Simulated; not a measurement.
**Te2Rh: lattice vibrations and screening**

This session takes Te2Rh and sets out to relax to small forces and stress, get the zone-centre modes and read the electric field gradients at the nuclei.

The COD entry's cell or inner coordinates are ideal or old and differ from later refinements, so a difference from it is no clean test against experiment.

Method: DFT PBE+D3(BJ), scalar-relativistic, plane waves, PAW.

1 further run of the same task is left out (set aside as unsound or not needed).

## Step 1: The system as given

It takes space group P-3m1 (No. 164, trigonal). The conventional cell has a = 3.916 Å, b = 3.916 Å, c = 5.266 Å, α = 90.00°, β = 90.00°, γ = 120.00°. Te (site symmetry 3m) is surrounded by 3 Rh at 2.65 Å. Around Rh (site symmetry -3m) lie 6 Te at 2.65 Å.

Structure file:

```
CELL_PARAMETERS angstrom
3.91593 0.00000 0.00000
-1.95796 3.39129 0.00000
0.00000 0.00000 5.26600
ATOMIC_POSITIONS crystal
Te 0.33333 0.66667 0.26150
Te 0.66667 0.33333 0.73850
Rh 0.00000 0.00000 0.00000
```

It is the result of an earlier relaxation at this level (volume 23.31 Å³/atom; gap on the mesh: none (metal)).

## Step 2: Tight relaxation for the response runs, with the smearing for a metal

The response runs start from a cell at rest, found with their own mesh and filling of the bands.

input.yaml

```yaml
crystal:
  lattice:
    - [3.9159270688, 0.0, 0.0]
    - [-1.9579635344, 3.3912923209, 0.0]
    - [0.0, 0.0, 5.2660040042]
  atoms:
    - { symbol: Te, position: [0.3333333333, 0.6666666667, 0.2614953355] }
    - { symbol: Te, position: [0.6666666667, 0.3333333333, 0.7385046645] }
    - { symbol: Rh, position: [0.0, 0.0, 0.0] }
basis:
  ecutwfc: 420
kpoints:
  mp_grid: { grid: [12, 12, 8] }
hamiltonian:
  xc: pbe
  dispersion: d3bj
scf:
  occupations: { method: fermi_dirac, width: 0.15 }
output:
  forces: true
  stress: true
  eigenvalues: true
relax:
  adjacent_minimum: "off"
  f_tol: 0.001
  max_steps: 60
  cell: { stress_tol: 0.01 }
```

The run is started by

```
> dft run input.yaml --threads 1 --pin off --max-ram 2560MiB --backend cpu --events-out ev --progress --plain --runs-dir out
```

Log:

```text
Warning: RAYON_NUM_THREADS=1 ignored (pool sized by the plan → 1); use --threads N
band count auto-derived: 31 (N_el = 49.0; filled up to band 25; 30 by the electrons, moments and atoms)
Engine: dft, aarch64-unknown-linux-gnu
Pseudopotentials: kind: paw
Pseudopotential: Te, paw, valence charge 16, recommended cutoff 420 eV (normal), Te.paw
Pseudopotential: Rh, paw, valence charge 17, recommended cutoff 420 eV (normal), Rh.paw
Functional definition: PBE
  parameter kappa = 0.804
  parameter beta = 0.06672455060314922
  exchange = pbe_x(kappa = kappa, mu = beta*pi^2/3)
  correlation = pbe_c(beta = beta)
Crystal: 3 atoms, lattice volume = 69.933 Å³
Basis set: ecut = 420 eV, 1385 PW (Γ), exchange–correlation on 54×54×72 points (8 copies of the dense FFT grid, shifted against one another)
Bands: 31, of which v1, the nominal top of the filled ones, is band 25 counted from 1 (24 counted from 0)
Symmetry: 12 space group operations
Space group: P-3m1 (ITA 164), of the structure as read, at distance tolerance 4.1e-5 Å
k-points: 131 of 1152
Non-local potential: Te, projectors of the file, l = 0: 2, l = 1: 2, l = 2: 2, l = 3: 2
Non-local potential: Rh, projectors of the file, l = 0: 3, l = 1: 2, l = 2: 2, l = 3: 1
PAW form: soft (Blöchl's): semilocal exchange-correlation on the pseudo side does not see the compensation charge
PAW one-centre angular grid: Te, 590 points (default); XC on 64 Gauss nodes
PAW one-centre angular grid: Rh, 590 points (default); XC on 64 Gauss nodes
Initial density: superposition of atomic densities (neutral atoms: chi_scale 0, normalization atom), corrected by the library's trained network
Initial wavefunctions: pseudopotential atomic-orbital guess
Functional: x = pbe(κ = 0.804, μ = 0.2195149727645171), c = pbe(β = 0.06672455060314922)
SCF iter   1: F=—  HF=-20365.576248 eV  |F-HF|=—  |Δ(HF+E_count)|=         —  Δρ=3.92e-3  dr2=1.49e-2  ethr=1.77e-3  ⟨swp⟩=6.4  Hψ=17544  notcnv=0
preconditioner: auto → Kerker (q_TF=auto, 2.571 Å⁻¹)  [metal: Δε(μ)=0.009 eV  Ē_g=9.470 eV  σ=0.150 eV  W_gap=0.01  n_scr=22 (ndim 8)  ℏωp=20.3 eV  f_vac=0.010  D(μ)=1.56/eV (n_scr^D=8)]
SCF iter   2: F=—  HF=-20365.575473 eV  |F-HF|=—  |Δ(HF+E_count)|=   7.75e-4  Δρ=1.70e-3  dr2=3.20e-3  ethr=3.05e-5  ⟨swp⟩=2.0  Hψ=5511  notcnv=0
SCF iter   3: F=—  HF=-20365.575514 eV  |F-HF|=—  |Δ(HF+E_count)|=   4.10e-5  Δρ=3.67e-4  dr2=1.12e-4  ethr=6.52e-6  ⟨swp⟩=1.9  Hψ=4645  notcnv=0
SCF iter   4: F=—  HF=-20365.575544 eV  |F-HF|=—  |Δ(HF+E_count)|=   3.02e-5  Δρ=6.43e-5  dr2=4.22e-6  ethr=2.29e-7  ⟨swp⟩=2.0  Hψ=5292  notcnv=0
SCF iter   5: F=—  HF=-20365.575563 eV  |F-HF|=—  |Δ(HF+E_count)|=   1.93e-5  Δρ=2.55e-5  dr2=5.06e-7  ethr=8.60e-9  ⟨swp⟩=2.9  Hψ=7770  notcnv=0
SCF iter   6: F=-20365.575563 eV  HF=-20365.575563 eV  |F-HF|=6.98e-9  |Δ(HF+E_count)|=   1.02e-7  Δρ=7.13e-6  dr2=4.39e-8  ethr=2.04e-10  ⟨swp⟩=7.0  Hψ=17753  notcnv=0
SCF 1 converged in 6 iterations: F = -20365.575563 eV  dr2 = 4.39e-8
relax step   1: F+E_penalty+E_count = -20365.57556334 eV  Δ(F+E_penalty+E_count) = +0.000e0 eV  max|allowed force component| = 1.307e-2 eV/Å  Δτ_max = 0.0000 Å  P = +0.186 GPa  Ω = 69.933 Å³  (6 SCF iters, dr2 threshold 1.00e-7 eV, accepted)
Crystal: 3 atoms, lattice volume = 70.290 Å³
Initial density: handed on by an earlier stage of this run
Initial wavefunctions: those handed on with the density
iter 1 solved again at ethr=7.23e-8 eV; its pass at ethr=3.10e-3 eV (dr2=3.55e-5 eV) is discarded
SCF iter   1: F=—  HF=-20365.575339 eV  |F-HF|=—  |Δ(HF+E_count)|=         —  Δρ=2.89e-4  dr2=5.03e-5  ethr=7.23e-8  ⟨swp⟩=3.0  Hψ=21486  notcnv=0
preconditioner: auto → Kerker (q_TF=auto, 2.569 Å⁻¹)  [metal: Δε(μ)=0.010 eV  Ē_g=9.429 eV  σ=0.150 eV  W_gap=0.02  n_scr=22 (ndim 8)  ℏωp=20.3 eV  f_vac=0.008  D(μ)=1.59/eV (n_scr^D=8)]
SCF iter   2: F=—  HF=-20365.575355 eV  |F-HF|=—  |Δ(HF+E_count)|=   1.61e-5  Δρ=1.51e-4  dr2=1.31e-5  ethr=7.23e-8  ⟨swp⟩=1.0  Hψ=4061  notcnv=0
SCF iter   3: F=—  HF=-20365.575356 eV  |F-HF|=—  |Δ(HF+E_count)|=   1.11e-6  Δρ=2.85e-5  dr2=7.39e-7  ethr=2.68e-8  ⟨swp⟩=1.9  Hψ=4509  notcnv=0
iter 4 did not close the SCF: its close was put off for the readings that it lacked (scf_convergence_deferred on its scf_iter line)
SCF iter   4: F=-20365.575357 eV  HF=-20365.575357 eV  |F-HF|=2.33e-8  |Δ(HF+E_count)|=   3.61e-7  Δρ=8.45e-6  dr2=9.36e-8  ethr=1.51e-9  ⟨swp⟩=2.0  Hψ=5266  notcnv=0
iter 5 did not close the SCF: its close was put off for the readings that it lacked (scf_convergence_deferred on its scf_iter line)
SCF iter   5: F=-20365.575357 eV  HF=-20365.575357 eV  |F-HF|=1.60e-9  |Δ(HF+E_count)|=   4.68e-8  Δρ=2.47e-6  dr2=1.01e-8  ethr=1.91e-10  ⟨swp⟩=2.0  Hψ=5414  notcnv=0
SCF iter   6: F=-20365.575357 eV  HF=-20365.575357 eV  |F-HF|=3.78e-10  |Δ(HF+E_count)|=   2.42e-9  Δρ=1.06e-6  dr2=1.34e-9  ethr=2.06e-11  ⟨swp⟩=1.8  Hψ=13973  notcnv=0
SCF 2 converged in 6 iterations: F = -20365.575357 eV  dr2 = 1.34e-9
relax step   2: F+E_penalty+E_count = -20365.57535666 eV  Δ(F+E_penalty+E_count) = +2.067e-4 eV  max|allowed force component| = 8.784e-3 eV/Å  Δτ_max = 0.0023 Å  P = -0.260 GPa  Ω = 70.290 Å³  energy of the carried Pulay correction = -1.124e-4 eV  (6 SCF iters, dr2 threshold 1.09e-7 eV, rejected (line search))
Crystal: 3 atoms, lattice volume = 70.056 Å³
iter 1 solved again at ethr=3.57e-8 eV; its pass at ethr=3.10e-3 eV (dr2=1.75e-5 eV) is discarded
SCF iter   1: F=—  HF=-20365.575580 eV  |F-HF|=—  |Δ(HF+E_count)|=         —  Δρ=1.96e-4  dr2=2.12e-5  ethr=3.57e-8  ⟨swp⟩=3.0  Hψ=21058  notcnv=0
preconditioner: auto → Kerker (q_TF=auto, 2.570 Å⁻¹)  [metal: Δε(μ)=0.002 eV  Ē_g=9.448 eV  σ=0.150 eV  W_gap=0.00  n_scr=22 (ndim 8)  ℏωp=20.3 eV  f_vac=0.008  D(μ)=1.58/eV (n_scr^D=8)]
SCF iter   2: F=—  HF=-20365.575602 eV  |F-HF|=—  |Δ(HF+E_count)|=   2.16e-5  Δρ=1.03e-4  dr2=5.72e-6  ethr=3.57e-8  ⟨swp⟩=1.0  Hψ=4061  notcnv=0
SCF iter   3: F=—  HF=-20365.575598 eV  |F-HF|=—  |Δ(HF+E_count)|=   3.77e-6  Δρ=1.77e-5  dr2=2.29e-7  ethr=1.17e-8  ⟨swp⟩=2.1  Hψ=4693  notcnv=0
SCF iter   4: F=—  HF=-20365.575598 eV  |F-HF|=—  |Δ(HF+E_count)|=   1.07e-7  Δρ=5.04e-6  dr2=2.91e-8  ethr=4.68e-10  ⟨swp⟩=2.0  Hψ=5272  notcnv=0
SCF iter   5: F=—  HF=-20365.575598 eV  |F-HF|=—  |Δ(HF+E_count)|=   1.56e-8  Δρ=1.63e-6  dr2=4.65e-9  ethr=5.94e-11  ⟨swp⟩=2.0  Hψ=5424  notcnv=0
SCF iter   6: F=—  HF=-20365.575598 eV  |F-HF|=—  |Δ(HF+E_count)|=  7.39e-10  Δρ=6.05e-7  dr2=4.55e-10  ethr=9.50e-12  ⟨swp⟩=2.0  Hψ=5433  notcnv=0
SCF iter   7: F=—  HF=-20365.575598 eV  |F-HF|=—  |Δ(HF+E_count)|=  4.37e-11  Δρ=1.99e-7  dr2=5.56e-11  ethr=1.00e-12  ⟨swp⟩=3.0  Hψ=7225  notcnv=0
SCF iter   8: F=—  HF=-20365.575598 eV  |F-HF|=—  |Δ(HF+E_count)|=  1.46e-11  Δρ=8.22e-8  dr2=7.76e-12  ethr=1.00e-12  ⟨swp⟩=1.0  Hψ=4061  notcnv=0
SCF iter   9: F=-20365.575598 eV  HF=-20365.575598 eV  |F-HF|=0.00e0  |Δ(HF+E_count)|=    0.00e0  Δρ=2.68e-8  dr2=5.06e-13  ethr=1.00e-12  ⟨swp⟩=5.8  Hψ=16127  notcnv=0
SCF 3 converged in 9 iterations: F = -20365.575598 eV  dr2 = 5.06e-13
relax step   3: F+E_penalty+E_count = -20365.57559838 eV  Δ(F+E_penalty+E_count) = -3.504e-5 eV  max|allowed force component| = 3.070e-3 eV/Å  Δτ_max = 0.0000 Å  P = -0.007 GPa  Ω = 70.056 Å³  energy of the carried Pulay correction = -3.874e-5 eV  (9 SCF iters, accepted)
Crystal: 3 atoms, lattice volume = 70.071 Å³
iter 1 solved again at ethr=8.42e-10 eV; its pass at ethr=3.10e-3 eV (dr2=4.12e-7 eV) is discarded
SCF iter   1: F=—  HF=-20365.575575 eV  |F-HF|=—  |Δ(HF+E_count)|=         —  Δρ=2.93e-5  dr2=2.76e-7  ethr=8.42e-10  ⟨swp⟩=3.0  Hψ=20512  notcnv=0
SCF iter   2: F=—  HF=-20365.575594 eV  |F-HF|=—  |Δ(HF+E_count)|=   1.91e-5  Δρ=1.61e-5  dr2=1.05e-7  ethr=5.62e-10  ⟨swp⟩=1.0  Hψ=4061  notcnv=0
SCF iter   3: F=—  HF=-20365.575594 eV  |F-HF|=—  |Δ(HF+E_count)|=   1.92e-9  Δρ=2.27e-6  dr2=4.04e-9  ethr=2.14e-10  ⟨swp⟩=2.2  Hψ=5858  notcnv=0
iter 4 did not close the SCF: its close was put off for the readings that it lacked (scf_convergence_deferred on its scf_iter line)
SCF iter   4: F=-20365.575594 eV  HF=-20365.575594 eV  |F-HF|=4.37e-11  |Δ(HF+E_count)|=  1.96e-10  Δρ=6.39e-7  dr2=2.31e-10  ethr=8.24e-12  ⟨swp⟩=2.6  Hψ=6455  notcnv=0
iter 5 did not close the SCF: its close was put off for the readings that it lacked (scf_convergence_deferred on its scf_iter line)
SCF iter   5: F=-20365.575594 eV  HF=-20365.575594 eV  |F-HF|=1.46e-11  |Δ(HF+E_count)|=  5.82e-11  Δρ=2.38e-7  dr2=5.10e-11  ethr=1.00e-12  ⟨swp⟩=2.0  Hψ=6425  notcnv=0
SCF iter   6: F=-20365.575594 eV  HF=-20365.575594 eV  |F-HF|=7.28e-12  |Δ(HF+E_count)|=  2.91e-11  Δρ=9.24e-8  dr2=5.45e-12  ethr=1.00e-12  ⟨swp⟩=3.0  Hψ=12678  notcnv=0
SCF 4 converged in 6 iterations: F = -20365.575594 eV  dr2 = 5.45e-12
relax step   4: F+E_penalty+E_count = -20365.57559415 eV  Δ(F+E_penalty+E_count) = +4.232e-6 eV  max|allowed force component| = 1.655e-3 eV/Å  Δτ_max = 0.0006 Å  P = -0.001 GPa  Ω = 70.071 Å³  energy of the carried Pulay correction = -4.341e-5 eV  (6 SCF iters, dr2 threshold 5.89e-10 eV, accepted)
Crystal: 3 atoms, lattice volume = 70.062 Å³
iter 1 solved again at ethr=1.85e-10 eV; its pass at ethr=3.10e-3 eV (dr2=9.06e-8 eV) is discarded
SCF iter   1: F=—  HF=-20365.575578 eV  |F-HF|=—  |Δ(HF+E_count)|=         —  Δρ=1.24e-5  dr2=4.65e-8  ethr=1.85e-10  ⟨swp⟩=3.0  Hψ=20723  notcnv=0
preconditioner: auto → Kerker (q_TF=auto, 2.570 Å⁻¹)  [metal: Δε(μ)=0.002 eV  Ē_g=9.449 eV  σ=0.150 eV  W_gap=0.00  n_scr=22 (ndim 8)  ℏωp=20.3 eV  f_vac=0.008  D(μ)=1.58/eV (n_scr^D=8)]
SCF iter   2: F=—  HF=-20365.575597 eV  |F-HF|=—  |Δ(HF+E_count)|=   1.92e-5  Δρ=6.96e-6  dr2=1.69e-8  ethr=9.49e-11  ⟨swp⟩=2.1  Hψ=5010  notcnv=0
SCF iter   3: F=—  HF=-20365.575597 eV  |F-HF|=—  |Δ(HF+E_count)|=   1.28e-9  Δρ=9.75e-7  dr2=5.57e-10  ethr=3.44e-11  ⟨swp⟩=2.3  Hψ=5734  notcnv=0
iter 4 did not close the SCF: its close was put off for the readings that it lacked (scf_convergence_deferred on its scf_iter line)
SCF iter   4: F=-20365.575597 eV  HF=-20365.575597 eV  |F-HF|=0.00e0  |Δ(HF+E_count)|=  9.46e-11  Δρ=2.58e-7  dr2=4.76e-11  ethr=1.14e-12  ⟨swp⟩=2.4  Hψ=6222  notcnv=0
iter 5 did not close the SCF: its close was put off for the readings that it lacked (scf_convergence_deferred on its scf_iter line)
SCF iter   5: F=-20365.575597 eV  HF=-20365.575597 eV  |F-HF|=3.64e-12  |Δ(HF+E_count)|=  1.82e-11  Δρ=8.71e-8  dr2=5.52e-12  ethr=1.00e-12  ⟨swp⟩=1.0  Hψ=4061  notcnv=0
iter 6 did not close the SCF: its close was put off for the readings that it lacked (scf_convergence_deferred on its scf_iter line)
SCF iter   6: F=-20365.575597 eV  HF=-20365.575597 eV  |F-HF|=0.00e0  |Δ(HF+E_count)|=  3.64e-12  Δρ=2.90e-8  dr2=5.49e-13  ethr=1.00e-12  ⟨swp⟩=1.0  Hψ=4061  notcnv=0
iter 7 did not close the SCF: its close was put off for the readings that it lacked (scf_convergence_deferred on its scf_iter line)
SCF iter   7: F=-20365.575597 eV  HF=-20365.575597 eV  |F-HF|=7.28e-12  |Δ(HF+E_count)|=  7.28e-12  Δρ=9.24e-9  dr2=8.50e-14  ethr=1.00e-12  ⟨swp⟩=1.0  Hψ=4061  notcnv=0
SCF iter   8: F=-20365.575597 eV  HF=-20365.575597 eV  |F-HF|=3.64e-12  |Δ(HF+E_count)|=    0.00e0  Δρ=3.44e-9  dr2=6.69e-15  ethr=1.00e-12  ⟨swp⟩=1.8  Hψ=9427  notcnv=0
SCF 5 converged in 8 iterations: F = -20365.575597 eV  dr2 = 6.69e-15
relax step   5: F+E_penalty+E_count = -20365.57559746 eV  Δ(F+E_penalty+E_count) = -3.317e-6 eV  max|allowed force component| = 4.255e-5 eV/Å  Δτ_max = 0.0002 Å  P = -0.000 GPa  Ω = 70.062 Å³  energy of the carried Pulay correction = -4.066e-5 eV  (8 SCF iters, dr2 threshold 1.71e-10 eV, accepted)
Initial wavefunctions: pseudopotential atomic-orbital guess (no wavefunctions were taken with the density)
iter 1 solved again at ethr=7.79e-8 eV; its pass at ethr=3.10e-3 eV (dr2=3.82e-5 eV) is discarded
SCF iter   1: F=—  HF=-20365.575617 eV  |F-HF|=—  |Δ(HF+E_count)|=         —  Δρ=3.43e-6  dr2=1.44e-9  ethr=7.79e-8  ⟨swp⟩=4.0  Hψ=28705  notcnv=0
eigensolver tolerance schedule: the retry pair's looser diagonalisation over-reported the residual by 26518.73 of it (diagonalisation noise at 2.00 of the residual, at the tolerance the schedule requests for it); recorded, not acted on — ethr = c·dr2/N_el stays at c = 1.0e-1
SCF iter   2: F=—  HF=-20365.575637 eV  |F-HF|=—  |Δ(HF+E_count)|=   2.01e-5  Δρ=1.55e-6  dr2=2.68e-10  ethr=2.94e-12  ⟨swp⟩=3.5  Hψ=10327  notcnv=0
SCF iter   3: F=—  HF=-20365.575637 eV  |F-HF|=—  |Δ(HF+E_count)|=  3.49e-10  Δρ=3.90e-7  dr2=2.81e-11  ethr=1.00e-12  ⟨swp⟩=3.0  Hψ=7291  notcnv=0
SCF iter   4: F=—  HF=-20365.575637 eV  |F-HF|=—  |Δ(HF+E_count)|=  1.09e-11  Δρ=5.93e-8  dr2=1.63e-12  ethr=1.00e-12  ⟨swp⟩=1.0  Hψ=4061  notcnv=0
iter 5 did not close the SCF: its close was put off for the readings that it lacked (scf_convergence_deferred on its scf_iter line)
SCF iter   5: F=-20365.575637 eV  HF=-20365.575637 eV  |F-HF|=7.28e-12  |Δ(HF+E_count)|=  3.64e-12  Δρ=1.64e-8  dr2=2.43e-13  ethr=1.00e-12  ⟨swp⟩=1.0  Hψ=4061  notcnv=0
iter 6 did not close the SCF: its close was put off for the readings that it lacked (scf_convergence_deferred on its scf_iter line)
SCF iter   6: F=-20365.575637 eV  HF=-20365.575637 eV  |F-HF|=3.64e-12  |Δ(HF+E_count)|=  3.64e-12  Δρ=4.61e-9  dr2=3.79e-14  ethr=1.00e-12  ⟨swp⟩=1.0  Hψ=4061  notcnv=0
iter 7 did not close the SCF: its close was put off for the readings that it lacked (scf_convergence_deferred on its scf_iter line)
SCF iter   7: F=-20365.575637 eV  HF=-20365.575637 eV  |F-HF|=7.28e-12  |Δ(HF+E_count)|=  3.64e-12  Δρ=2.02e-9  dr2=6.21e-15  ethr=1.00e-12  ⟨swp⟩=1.0  Hψ=4061  notcnv=0
iter 8 did not close the SCF: its close was put off for the readings that it lacked (scf_convergence_deferred on its scf_iter line)
SCF iter   8: F=-20365.575637 eV  HF=-20365.575637 eV  |F-HF|=1.09e-11  |Δ(HF+E_count)|=  7.28e-12  Δρ=8.47e-10  dr2=4.45e-16  ethr=1.00e-12  ⟨swp⟩=1.0  Hψ=4061  notcnv=0
SCF iter   9: F=-20365.575637 eV  HF=-20365.575637 eV  |F-HF|=3.64e-12  |Δ(HF+E_count)|=    0.00e0  Δρ=2.59e-10  dr2=4.29e-17  ethr=1.00e-12  ⟨swp⟩=2.4  Hψ=9931  notcnv=0
SCF 6 converged in 9 iterations: F = -20365.575637 eV  dr2 = 4.29e-17
relax step   6: F+E_penalty+E_count = -20365.57563666 eV  Δ(F+E_penalty+E_count) = -3.920e-5 eV  max|allowed force component| = 3.624e-5 eV/Å  Δτ_max = 0.0000 Å  P = -0.000 GPa  Ω = 70.062 Å³  stress off target by 5.89e-4 GPa  SCF on the basis re-selected at this cell (its energy is not comparable with the rows above)  (9 SCF iters)
basis re-selected at this cell: Δ(F+E_penalty+E_count) = -3.920e-5 eV, ΔP = -0.000 GPa vs the last step (what re-selecting the basis moved, of the pressure what is left beyond the Pulay correction that the steps carried, after the strain that the cell walked since its last selection, with what the two solves' SCF thresholds leave and, on support functions, any second-order correction that the steps lacked; it is no measure of the basis error at this ecutwfc). This SCF's stress stands 5.89e-4 GPa from its target on what of the cell is left free (relax.cell.stress_tol is 1.00e-2 GPa) and its largest allowed force component is 3.62e-5 eV/Å (relax.f_tol is 1.00e-3 eV/Å): within both
SCF converged after 9 iterations
Free energy (F): -20365.575637 eV
Harris-Foulkes:  -20365.575637 eV  (|F-HF|=3.64e-12)
Internal energy: -20365.459758 eV  (E = F + TS)
E sigma→0 (E₀):  -20365.517697 eV
Entropy (-TS):   -0.115879 eV (-38.626 meV/atom)
Fermi energy:    13.304553 eV
--- Per-component energies (eV) ---
  E_band       = -616.249831
  E_kinetic    = 939.197871
  E_local      = -4466.745593  (includes V_loc(G=0)·N_el)
  E_nonlocal   = -264.187013
  E_hartree    = 2349.232598
  E_xc         = -471.913424
  E_vxc        = -488.898188  (∫ρ·V_xc dr)
  E_paw        = -12913.593770  (= ΣΔE_a)
  E_vpaw       = -1034.082620  (= ΣTr[D̂ρ^β])
  E_aug_tail   = 0.000517  (compensation charges beyond the density's cutoff)
  E_ewald      = -5535.834035
  E_disp       = -1.616909  (pairwise vdW)
  E_smearing   = -0.115879  (= −TS)
  E_closure    = 0.000000  (closes the sum)
  Σ components = -20365.575637   (vs F -20365.575637, Δ=0.00e0)
--- Forces (eV/Å), atoms counted from 1 ---
  atom   1  Te     0.00000000     0.00000000     0.00003624
  atom   2  Te    -0.00000000    -0.00000000    -0.00003624
  atom   3  Rh     0.00000000     0.00000000     0.00000000
  max |Σ_I F_I| component: 5.34e-32 eV/Å
--- Stress (GPa, compression-positive) ---
       -0.000589      -0.000000       0.000000
       -0.000000      -0.000589       0.000000
        0.000000       0.000000       0.000190
  P = ⅓ Tr σ = -0.0003 GPa (-0.003 kbar)
--- Band table (eV; the first three rows and the last of 131) ---
  k-point 0: bands = ["-64.8812", "-32.8315", "-32.8315", "-32.7960", "-23.7757", "-23.7757", "-23.7646", "-23.7617", "-23.7469", "-23.7469", "-23.7416", "-23.7416", "-23.7399", "-23.7399", "-0.0985", "3.1624", "7.3014", "9.0247", "9.0247", "11.1444", "11.1444", "12.1201", "13.8169", "13.8169", "15.2498", "15.2498", "15.5931", "17.0039", "19.8364", "20.4284", "20.4284"]
  k-point 1: bands = ["-64.8812", "-32.8315", "-32.8315", "-32.7961", "-23.7747", "-23.7747", "-23.7648", "-23.7616", "-23.7485", "-23.7485", "-23.7418", "-23.7418", "-23.7390", "-23.7390", "-0.0231", "2.9096", "7.6372", "9.0421", "9.0421", "11.1384", "11.1384", "12.1025", "13.6563", "13.6563", "15.2252", "15.4557", "15.4557", "17.1349", "20.0885", "20.3658", "20.3658"]
  k-point 2: bands = ["-64.8812", "-32.8315", "-32.8315", "-32.7961", "-23.7720", "-23.7720", "-23.7650", "-23.7613", "-23.7520", "-23.7520", "-23.7426", "-23.7426", "-23.7374", "-23.7374", "0.2006", "2.3351", "8.4417", "9.0852", "9.0852", "11.1253", "11.1253", "12.0214", "13.3554", "13.3554", "14.4248", "15.8857", "15.8857", "17.5183", "20.1852", "20.1852", "20.4879"]
  k-point 130: bands = ["-64.8809", "-32.8367", "-32.8367", "-32.7958", "-23.7697", "-23.7697", "-23.7661", "-23.7583", "-23.7518", "-23.7518", "-23.7389", "-23.7389", "-23.7384", "-23.7373", "2.2588", "2.2588", "8.0083", "8.0083", "9.1098", "9.6691", "10.6233", "10.6233", "11.4299", "12.0512", "12.0512", "16.5405", "16.5405", "20.7091", "20.7091", "21.2169", "21.7748"]
--- Relaxed structure (5 steps of the walk, 4 accepted, 1 SCFs on fresh bases) ---
  F+E_penalty+E_count = -20365.57563666 eV   max|allowed force component| = 3.624e-5 eV/Å   (the final SCF, on the basis selected at the relaxed cell)
  cell:  # Å, volume = 70.0618 Å³
    - [3.9189895362304097, 4.3933144132086014e-33, 3.0772688232681257e-19]
    - [-1.9594947681152048, 3.3939444955409304, -1.5386344116340585e-19]
    - [4.1382052476299225e-19, -9.846638483190388e-34, 5.2674767492024275]
  atoms:
    - { symbol: Te, position: [0.33333333333333337, 0.6666666666666667, 0.26142492068725404] }
    - { symbol: Te, position: [0.6666666666666667, 0.33333333333333337, 0.738575079312746] }
    - { symbol: Rh, position: [-1.4675608533456224e-36, 4.527839539413356e-72, -1.0723285266256696e-22] }
```

It took 73 s on 1 thread of Arm Neoverse V2, shared host; peak memory 0.5 GiB.

Relaxation path:

| step | energy from step 1 (eV/cell) | largest force component (eV/Å) | pressure (GPa) | volume (Å³) |
| --- | --- | --- | --- | --- |
| 1 | 0.0000 | 0.0131 | 0.19 | 69.93 |
| 2 | 0.0002 | 0.0088 | -0.26 | 70.29 |
| 3 | 0.0000 | 0.0031 | -0.01 | 70.06 |
| 4 | 0.0000 | 0.0017 | 0.00 | 70.07 |
| 5 | 0.0000 | 0.0000 | 0.00 | 70.06 |
| 6 | -0.0001 | 0.0000 | 0.00 | 70.06 |

Step 1 is the start. Step 6 repeats the geometry before it on a plane-wave basis chosen anew for that cell, so its energy need not be comparable with the rows above. Step 2 was tried and not accepted.

|  | before | after | change |
| --- | --- | --- | --- |
| a (Å) | 3.916 | 3.919 | +0.1 % |
| b (Å) | 3.916 | 3.919 | +0.1 % |
| c (Å) | 5.266 | 5.267 | 0.0 % |
| volume (Å³/atom) | 23.31 | 23.35 | +0.2 % |
| shortest distance (Å) | 2.647 | 2.649 | +0.1 % |
| space group (0.01 Å) | P-3m1 | P-3m1 | same |

The run keeps the 12 symmetry operations of the start, so it could not have lowered the symmetry.

[end of part 1 of 2]
